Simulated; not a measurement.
Structure: a 12-atom cell of MgO₂ (Pa-3) from a materials database, at its r2SCAN minimum. The symmetry is Pa-3 (No. 205, cubic); conventional cell a = 4.834 Å, 9.41 Å³ an atom. Mg is surrounded by 6 O at 2.08 Å; O is surrounded by 1 O at 1.49 Å and 3 Mg at 2.08 Å.

```
Mg O
1.0
     4.83399    0.00000    0.00000
     0.00000    4.83399    0.00000
     0.00000    0.00000    4.83399
Mg O
4 8
Direct
  0.00000 0.50000 0.50000
  0.50000 0.50000 0.00000
  0.50000 0.00000 0.50000
  0.00000 0.00000 0.00000
  0.41116 0.08884 0.91116
  0.08884 0.91116 0.41116
  0.91116 0.41116 0.08884
  0.58884 0.58884 0.58884
  0.41116 0.41116 0.41116
  0.08884 0.58884 0.91116
  0.91116 0.08884 0.58884
  0.58884 0.91116 0.08884
```

The questions ask for values computed with an electronic-structure code on this geometry. No spin polarisation and no zero-point or thermal motion.

Given (6×6×6 mesh): The r2SCAN gap is indirect, 4.69 eV (Γ to k = (0.229, 0.234, 0.234)), below the direct gap of 4.82 eV at Γ–X (0.80 of the way from Γ).

(1) How does the gap change from r2SCAN to LDA (6×6×6)?

(2) How does the gap change from r2SCAN to HSE06 (4×4×4)?

(3) How strongly does the crystal screen a field with clamped ions (r2SCAN)?

(4) What fraction of exact exchange does the dielectric-dependent hybrid take (1/ε∞ of PBE, averaged over directions)?

## Answers

(1) The LDA gap is indirect, 3.84 eV (Γ–X (0.04 of the way from Γ) to k = (0.229, 0.234, 0.234)), below the direct gap of 3.97 eV at Γ–X (0.80 of the way from Γ). The gap differs by -0.85 eV from r2SCAN's.

(2) The HSE06 gap is indirect, 6.35 eV (Γ to k = (0.229, 0.234, 0.234)), below the direct gap of 6.49 eV at Γ–X (0.80 of the way from Γ). The gap differs by +1.66 eV from r2SCAN's.

(3) The clamped-ion dielectric constant comes out as 2.85 in all directions. Born charges, averaged over directions: Mg +2.04, O -1.02 e.

(4) 0.332.

Where an edge lies off the special points, it is a point of the mesh or the k point where a search put PBE's edge or least direct gap, reused for the other functionals, whose own edges may lie a little apart.

Coordinates of k points refer to the reciprocal vectors of the primitive cell of the runs.

The meshes of the hybrids are coarse, so their gaps aren't converged to the digits shown.

PBE's own run along the path (4.03 eV) came before the search for the edges and missed one, so it isn't listed.

Timing: 9 timed runs behind this (inputs of 12 atoms) took 7.2 s to 8 min of wall time each (median 61 s), on 4 threads of Intel Xeon at 2.5 GHz (Skylake/Cascade Lake). Among them: LDA single point, 7.2 s; PBE band structure, 13 s; r2SCAN single point, 19 s; PBE relaxation, 61 s; r2SCAN relaxation, 63 s; HSE06 single point, 7.9 min. Launch command: `dft run input.yaml --threads 4 --pin off --max-ram 7372MiB --backend cpu --events-out ev --progress --plain --runs-dir out`. This isn't a like-for-like benchmark. The hosts were shared, so the times are rough. The program was a development build.
